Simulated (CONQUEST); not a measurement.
# HgSe (F-43m) in CONQUEST: equation of state

Aim: energy against volume of HgSe in PBEsol, for its equilibrium volume and stiffness.

Program: CONQUEST 1.3. These are calculated values, not measurements. Logs are shortened: lines on timing, memory, paths and dates and some standing lists are left out, and cuts for length are marked.

**The experiment to reproduce.**

“The pseudo-binary mercury chalcogenide alloy HgSe0.7S0.3 at high pressure: a mechanism of the zinc blende/cinnabar reconstructive phase transition”, 2002, arxiv:cond-mat/0209548 quotes, for a bulk crystal of HgSe: bulk modulus 51.6 ± 0.2 GPa.

The results are compared with them further down.

**1. The structure**

The structure is cubic, space group F-43m (No. 216). Conventional cell: a = 6.078 Å, b = 6.078 Å, c = 6.078 Å, α = 90.00°, β = 90.00°, γ = 90.00°. Hg (site symmetry -43m) has 4 Se at 2.63 Å as nearest neighbours. Se (site symmetry -43m) is surrounded by 4 Hg at 2.63 Å.

**2. Equation of state, PBEsol, 26.38 Å³/atom (volume scaled by 0.94)**

Contents of Conquest_input:

```
IO.Title HgSe
IO.Coordinates coords.dat
IO.FractionalAtomicCoords T
IO.Iprint 2
IO.Iprint_init 1
General.NumberOfSpecies 2
General.PseudopotentialType hamann
AtomMove.TypeOfRun static
AtomMove.FullStress T
Grid.PointsAlongX 48
Grid.PointsAlongY 48
Grid.PointsAlongZ 60
DM.SolutionMethod diagon
Diag.MPMesh T
Diag.GammaCentred T
Diag.MPMeshX 6
Diag.MPMeshY 6
Diag.MPMeshZ 5
Diag.kT 0.00183747
minE.SCTolerance 1e-6
SC.MaxIters 100
IO.AtomChargeOutput T
%block ChemicalSpeciesLabel
1 200.590 Hg
2 78.960 Se
%endblock
```

Contents of coords.dat:

```
    7.9558609272     0.0000000000     0.0000000000
    0.0000000000     7.9558609272     0.0000000000
    0.0000000000     0.0000000000    11.2512864238
4
  0.0000000000   0.0000000000   0.0000000000 1 T T T
  0.5000000000   0.5000000000   0.5000000000 1 T T T
  0.0000000000   0.5000000000   0.2500000000 2 T T T
  0.5000000000   0.0000000000   0.7500000000 2 T T T
```

Potentials or basis: PseudoDojo NC PBEsol, DZP, grid of 48 × 48 × 60 points.

Launch:

```
OMP_NUM_THREADS=1 Conquest
```

What it wrote:

```text
Simulation cell dimensions:     7.9559 a0 x     7.9559 a0 x    11.2513 a0

      Atomic coordinates (a0)
         Atom         X         Y         Z  Species
            1    0.0000    0.0000    0.0000        1
            2    3.9779    3.9779    5.6256        1
            3    0.0000    3.9779    2.8128        2
            4    3.9779    0.0000    8.4385        2

         Monkhorst-Pack mesh:   6 x   6 x   5 gamma-centred
        This calculation includes non-local pseudopotentials,
         with a maximum core radius of      6.54087044

    Job title: HgSe
    Job to be run: static calculation

[... 5 lines left out ...]
      Using Fermi-Dirac smearing

    Integration grid size:     48 x   48 x   60

    Integration grid spacing:  0.166 a0 x 0.166 a0 x 0.188 a0

    Number of species:  2
    --------------------------------------------------------
    |   #  mass (au)  Charge (e)  SF Rad (a0)  NSF  Label  |
    --------------------------------------------------------
    |   1    200.590      20.000        6.751   19  Hg     |
    |   2     78.960      16.000        6.563   18  Se     |
    --------------------------------------------------------
          SCF tolerance:                 0.00000100
          SCF iterations:               100

    LibXC version:  6. 2. 2
    Using the GGA functional Perdew, Burke & Ernzerhof SOL
    Using the GGA functional Perdew, Burke & Ernzerhof SOL

           radial cut-off to be used is taken to be max PAO cut-off radius for this species:    6.540870

           greatest ang. mom. for making density from PAOs:  2

           radial cut-off to be used is taken to be max PAO cut-off radius for this species:    6.366323

           greatest ang. mom. for making density from PAOs:  2
    Minimum blocs/proc is     2160. Maximum blocs/proc is     2160
    set_atom_dens: In set_atomic_density, electrons :      72.000000000000
 matrix_size & matrix_size_padH =           74          74

    Screened ion int: energy:    -448.793799376352 Ha

    new_SC_potl: Starting.  Tolerance:  0.10000E-05

    PulayMixSC: Starting Pulay mixing, A_up =  0.500 A_dn =  0.500
    PulayMixSC: Spin non-polarised calculation.
          Harris-Foulkes Energy            :      -575.313663778866044 Ha
          GroundState Energy (E-(1/2)TS)   :      -575.313689378831896 Ha
          Free Energy (E-TS)               :      -575.313714978797861 Ha
          DFT Total Energy                 :      -575.257419280829367 Ha
          Total number of electrons        :        71.999999999997428
    PulayMixSC: Pulay iteration     1 residual:              0.12279E-02
          Harris-Foulkes Energy            :      -575.290833841766471 Ha
          GroundState Energy (E-(1/2)TS)   :      -575.290859305423396 Ha
          Free Energy (E-TS)               :      -575.290884769080321 Ha
          DFT Total Energy                 :      -575.287330595156050 Ha
          Total number of electrons        :        72.000024440342443
    PulayMixSC: Pulay iteration     2 residual:              0.51338E-03
          Harris-Foulkes Energy            :      -575.289226618876569 Ha
          GroundState Energy (E-(1/2)TS)   :      -575.289252153847542 Ha
          Free Energy (E-TS)               :      -575.289277688818515 Ha
          DFT Total Energy                 :      -575.289028664394550 Ha
          Total number of electrons        :        72.000034781576119
    PulayMixSC: Pulay iteration     3 residual:              0.22117E-03
          Harris-Foulkes Energy            :      -575.289053775841353 Ha
          GroundState Energy (E-(1/2)TS)   :      -575.289079315089111 Ha
          Free Energy (E-TS)               :      -575.289104854336870 Ha
          DFT Total Energy                 :      -575.289052792695315 Ha
          Total number of electrons        :        72.000047759256546
    PulayMixSC: Pulay iteration     4 residual:              0.15291E-04
          Harris-Foulkes Energy            :      -575.289053238958218 Ha
          GroundState Energy (E-(1/2)TS)   :      -575.289078774526047 Ha
          Free Energy (E-TS)               :      -575.289104310093876 Ha
          DFT Total Energy                 :      -575.289053111222415 Ha
          Total number of electrons        :        72.000048005771674
    PulayMixSC: Pulay iteration     5 residual:              0.59343E-05
          Harris-Foulkes Energy            :      -575.289053324325664 Ha
          GroundState Energy (E-(1/2)TS)   :      -575.289078858123048 Ha
          Free Energy (E-TS)               :      -575.289104391920432 Ha
          DFT Total Energy                 :      -575.289053322557720 Ha
          Total number of electrons        :        72.000048778721933
    PulayMixSC: Pulay iteration     6 residual:              0.24196E-06
    PulayMixSC: Reached SCF tolerance of  0.24196E-06 after      6 iterations
      | Number of electrons      =        72.000049
      |* band energy as 2Tr[K.H] =       -99.861105772339243 Ha
      |  screened ion-ion energy =      -448.793799376352467 Ha
      |  Ha correction           =         1.838949717368550 Ha
      |  XC correction           =       -28.473106046629191 Ha
      | GS Energy as E-(1/2)TS   =      -575.289078858123048 Ha
      | Free Energy as E-TS      =      -575.289104391920432 Ha
      |* Harris-Foulkes energy   =      -575.289053324325664 Ha
      |* DFT total energy        =      -575.289053322557720 Ha
      |  estimated accuracy      =        -0.000000001767944 Ha

    force: Forces on atoms (Ha/a0)
    force:  Atom   X              Y              Z
    force:     1  -0.0000000000  -0.0000000000  -0.0000000000
    force:     2  -0.0000000000  -0.0000000000  -0.0000000000
    force:     3  -0.0000000000  -0.0000000000   0.0000000000
    force:     4  -0.0000000000  -0.0000000000  -0.0000000000

    force: Maximum force :        0.00000000(Ha/a0) on atom         1 in z direction
    force: Force Residual:        0.00000000 Ha/a0
    force: Total stress:         -7.22295058    -0.00000000     0.00000000 GPa
                            -0.00000000    -7.22295058     0.00000000
                             0.00000000     0.00000000    -7.14217354
    force: Average pressure:      7.19602490 GPa

    force: Finished force
    get_E_and_F: Change in energy during last step of electronic optimisation: -0.85367E-07

    BIBLIOGRAPHY: Please consider citing the following references in the conquest.bib file

    CONQUEST:         Bowler2002pt, Miyazaki2004, Nakata2020
    Basis:            Bowler2019
    DM:               Bowler:2006xr
    Pseudopotentials: Hamann2013, Bowler2019
    XC references from LibXC:
```

It took 46 s on 1 thread of Intel Xeon Platinum 8488C (Sapphire Rapids), shared host; peak memory 0.71 GiB.

What came out:

* Free energy: -15654.4140 eV
* Pressure: 7.2 GPa
* Band gap on the k mesh: none (metal or under the smearing width)
* Mulliken charges: Hg +0.53; Se -0.53 e

Caveat: Mulliken charges move with the basis; the basis of atomic orbitals isn't converged, which shifts pressures, moduli and gaps; the run breaks the cell's symmetry a little.

**3. Equation of state, PBEsol, 26.94 Å³/atom (volume scaled by 0.96)**

Conquest_input is that of step 2.

Contents of coords.dat:

```
    8.0118899628     0.0000000000     0.0000000000
    0.0000000000     8.0118899628     0.0000000000
    0.0000000000     0.0000000000    11.3305234458
4
  0.0000000000   0.0000000000   0.0000000000 1 T T T
  0.5000000000   0.5000000000   0.5000000000 1 T T T
  0.0000000000   0.5000000000   0.2500000000 2 T T T
  0.5000000000   0.0000000000   0.7500000000 2 T T T
```

Potentials or basis: PseudoDojo NC PBEsol, DZP, grid of 48 × 48 × 60 points.

Launch:

```
OMP_NUM_THREADS=1 Conquest
```

Wall time 47 s (1 thread of Intel Xeon Platinum 8488C (Sapphire Rapids), shared host); peak memory 0.71 GiB.

It converged, with:

* Free energy: -15654.5024 eV
* Pressure: 5.4 GPa
* Band gap on the k mesh: none (metal or under the smearing width)
* Mulliken charges: Hg +0.52; Se -0.52 e

Caveat: Mulliken charges move with the basis; the basis of atomic orbitals isn't converged, which shifts pressures, moduli and gaps.

**4. Equation of state, PBEsol, 27.51 Å³/atom (volume scaled by 0.98)**

Conquest_input is that of step 3.

Contents of coords.dat:

```
    8.0671461224     0.0000000000     0.0000000000
    0.0000000000     8.0671461224     0.0000000000
    0.0000000000     0.0000000000    11.4086674562
4
  0.0000000000   0.0000000000   0.0000000000 1 T T T
  0.5000000000   0.5000000000   0.5000000000 1 T T T
  0.0000000000   0.5000000000   0.2500000000 2 T T T
  0.5000000000   0.0000000000   0.7500000000 2 T T T
```

Launch:

```
OMP_NUM_THREADS=1 Conquest
```

It took 59 s on 1 thread of Intel Xeon Platinum 8488C (Sapphire Rapids), shared host; peak memory 0.71 GiB.

It converged, with:

- Free energy: -15654.5674 eV
- Pressure: 3.9 GPa
- Band gap on the k mesh: none (metal or under the smearing width)
- Mulliken charges: Hg +0.51; Se -0.51 e

Caveat: Mulliken charges move with the basis; the basis of atomic orbitals isn't converged, which shifts pressures, moduli and gaps.

**5. Equation of state, PBEsol, 28.07 Å³/atom**

Conquest_input is that of step 4.

Contents of coords.dat:

```
    8.1216555200     0.0000000000     0.0000000000
    0.0000000000     8.1216555200     0.0000000000
    0.0000000000     0.0000000000    11.4857553855
4
  0.0000000000   0.0000000000   0.0000000000 1 T T T
  0.5000000000   0.5000000000   0.5000000000 1 T T T
  0.0000000000   0.5000000000   0.2500000000 2 T T T
  0.5000000000   0.0000000000   0.7500000000 2 T T T
```

Launch:

```
OMP_NUM_THREADS=1 Conquest
```

It took 60 s on 1 thread of Intel Xeon Platinum 8488C (Sapphire Rapids), shared host; peak memory 0.71 GiB.

Results (log left out):

| Quantity | Value |
| --- | --- |
| Free energy | -15654.6124 eV |
| Pressure | 2.6 GPa |
| Band gap on the k mesh | none (metal or under the smearing width) |
| Mulliken charges | Hg +0.50; Se -0.50 e |

Caveat: Mulliken charges move with the basis; the basis of atomic orbitals isn't converged, which shifts pressures, moduli and gaps.

**6. Equation of state, PBEsol, 28.63 Å³/atom (volume scaled by 1.02)**

Conquest_input is that of step 5.

Contents of coords.dat:

```
    8.1754428856     0.0000000000     0.0000000000
    0.0000000000     8.1754428856     0.0000000000
    0.0000000000     0.0000000000    11.5618222075
4
  0.0000000000   0.0000000000   0.0000000000 1 T T T
  0.5000000000   0.5000000000   0.5000000000 1 T T T
  0.0000000000   0.5000000000   0.2500000000 2 T T T
  0.5000000000   0.0000000000   0.7500000000 2 T T T
```

Potentials or basis: PseudoDojo NC PBEsol, DZP, grid of 48 × 48 × 60 points.

Launch:

```
OMP_NUM_THREADS=1 Conquest
```

Run time: 50 s. Hardware: 1 thread of Intel Xeon Platinum 8488C (Sapphire Rapids), shared host; peak memory 0.68 GiB.

Results (log left out):

```yaml
Free_energy: -15654.6396 eV
Pressure: 1.3 GPa
Band_gap_on_the_k_mesh: none (metal or under the smearing width)
Mulliken_charges: Hg +0.49; Se -0.49 e
```

Caveat: Mulliken charges move with the basis; the basis of atomic orbitals isn't converged, which shifts pressures, moduli and gaps; the run breaks the cell's symmetry a little.

**7. Equation of state, PBEsol, 29.19 Å³/atom (volume scaled by 1.04)**

Conquest_input is that of step 6.

Contents of coords.dat:

```
    8.2285316648     0.0000000000     0.0000000000
    0.0000000000     8.2285316648     0.0000000000
    0.0000000000     0.0000000000    11.6369010787
4
  0.0000000000   0.0000000000   0.0000000000 1 T T T
  0.5000000000   0.5000000000   0.5000000000 1 T T T
  0.0000000000   0.5000000000   0.2500000000 2 T T T
  0.5000000000   0.0000000000   0.7500000000 2 T T T
```

Launch:

```
OMP_NUM_THREADS=1 Conquest
```

It took 54 s on 1 thread of Intel Xeon Platinum 8488C (Sapphire Rapids), shared host; peak memory 0.66 GiB.

The run converged. Its results:

```
Free energy            : -15654.6503 eV
Pressure               : 0.2 GPa
Band gap on the k mesh : none (metal or under the smearing width)
Mulliken charges       : Hg +0.48; Se -0.48 e
```

Caveat: Mulliken charges move with the basis; the basis of atomic orbitals isn't converged, which shifts pressures, moduli and gaps; the run breaks the cell's symmetry a little.

**8. Equation of state, PBEsol, 29.75 Å³/atom (volume scaled by 1.06)**

Conquest_input is that of step 7.

Contents of coords.dat:

```
    8.2809441076     0.0000000000     0.0000000000
    0.0000000000     8.2809441076     0.0000000000
    0.0000000000     0.0000000000    11.7110234663
4
  0.0000000000   0.0000000000   0.0000000000 1 T T T
  0.5000000000   0.5000000000   0.5000000000 1 T T T
  0.0000000000   0.5000000000   0.2500000000 2 T T T
  0.5000000000   0.0000000000   0.7500000000 2 T T T
```

Launch:

```
OMP_NUM_THREADS=1 Conquest
```

Wall time 54 s (1 thread of Intel Xeon Platinum 8488C (Sapphire Rapids), shared host); peak memory 0.66 GiB.

It converged, with:

```
Free energy            : -15654.6471 eV
Pressure               : -0.7 GPa
Band gap on the k mesh : none (metal or under the smearing width)
Mulliken charges       : Hg +0.47; Se -0.47 e
```

Caveat: Mulliken charges move with the basis; the basis of atomic orbitals isn't converged, which shifts pressures, moduli and gaps.

**9. Equation of state, PBEsol**

Potentials or basis: PseudoDojo NC PBEsol, DZP, grid of 48 × 48 × 60 points.

This step only gathers the single runs of the series.

What came out:

| Quantity | Value |
| --- | --- |
| Equilibrium volume | 29.33 Å³/atom |
| Bulk modulus | 51 GPa |
| Pressure derivative of the bulk modulus | 5.2 (rough: it moves with the points fitted) |

Energy against volume, from the lowest point:
```tsv
volume (Å³/atom)	energy (meV/atom)
26.383	59.07
26.944	36.97
27.505	20.74
28.067	9.49
28.628	2.68
29.189	0.00
29.751	0.81
```

Caveat: the DZP basis gives volumes some 2 % larger than converged bases do, and moduli off by several per cent; the basis of atomic orbitals isn't converged, which shifts pressures, moduli and gaps.

**10. How close it comes**

Step 9. A measured bulk modulus of HgSe is 51.6 GPa (quoted in “The pseudo-binary mercury chalcogenide alloy HgSe0.7S0.3 at high pressure: a mechanism of the zinc blende/cinnabar reconstructive phase transition”, 2002, arxiv:cond-mat/0209548); the calculated 51 GPa misses it by -0.5 %. The fit is for a static lattice scaled at fixed shape and fixed fractional positions.
